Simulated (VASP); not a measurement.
MgO2:

```
CELL_PARAMETERS angstrom
4.82861 0.00000 0.00000
0.00000 4.82861 0.00000
0.00000 0.00000 4.82861
ATOMIC_POSITIONS crystal
Mg 0.00000 0.00000 0.00000
Mg 0.50000 0.00000 0.50000
Mg 0.50000 0.50000 0.00000
Mg 0.00000 0.50000 0.50000
O 0.58942 0.91058 0.08942
O 0.91058 0.08942 0.58942
O 0.08942 0.58942 0.91058
O 0.41058 0.41058 0.41058
O 0.58942 0.58942 0.58942
O 0.91058 0.41058 0.08942
O 0.08942 0.91058 0.41058
O 0.41058 0.08942 0.91058
```

The cell is a database's computed one.

```yaml
Program: VASP 6.6.1
Task: relaxation of cell and atoms
Functional: RPBE
Dispersion: D3(BJ)
Potentials_or_basis: VASP PAW PBE potentials, release 64 (Mg, O)
Cutoff: 600 eV
k_mesh: 6 × 6 × 6
Occupations: fermi-dirac, width 0.05 eV
Spin: no spin polarisation
```

At the start: pressure -6.6 GPa; volume 9.38 Å³/atom.

Q: How do energy, volume and symmetry change on relaxing?

A: Over 5 steps the energy falls by 10.2 meV/atom and the volume is 8.93 Å³/atom (-4.8 %); space group Pa-3 (No. 205, to 0.05 Å).

The path:
```csv
step,energy change (eV),largest force (eV/Å),pressure (GPa),volume (Å³)
1,0.0000,0.1116,-6.65,112.58
2,-0.1151,0.2267,1.51,106.36
3,-0.1184,0.2111,0.26,107.20
4,-0.1150,0.2884,-0.23,107.02
5,-0.1219,0.0000,0.03,107.13
```

Final structure:
```
CELL_PARAMETERS angstrom
4.74936 0.00000 0.00000
0.00000 4.74936 0.00000
0.00000 0.00000 4.74936
ATOMIC_POSITIONS crystal
Mg 0.00000 0.00000 0.00000
Mg 0.50000 0.00000 0.50000
Mg 0.50000 0.50000 0.00000
Mg 0.00000 0.50000 0.50000
O 0.59049 0.90951 0.09049
O 0.90951 0.09049 0.59049
O 0.09049 0.59049 0.90951
O 0.40951 0.40951 0.40951
O 0.59049 0.59049 0.59049
O 0.90951 0.40951 0.09049
O 0.09049 0.90951 0.40951
O 0.40951 0.09049 0.90951
```

Caveat: the PAW data sets were made with another functional, which shifts forces and pressure a little.

The RPBE+D3(BJ) cell relaxation behind this (12 atoms in its input) needed 6.7 min (wall time) on one MPI rank of Intel Xeon Platinum 8375C (Ice Lake). The command was `mpirun -np 1 vasp_std > vasp.out`. The host was shared, so the time is rough.
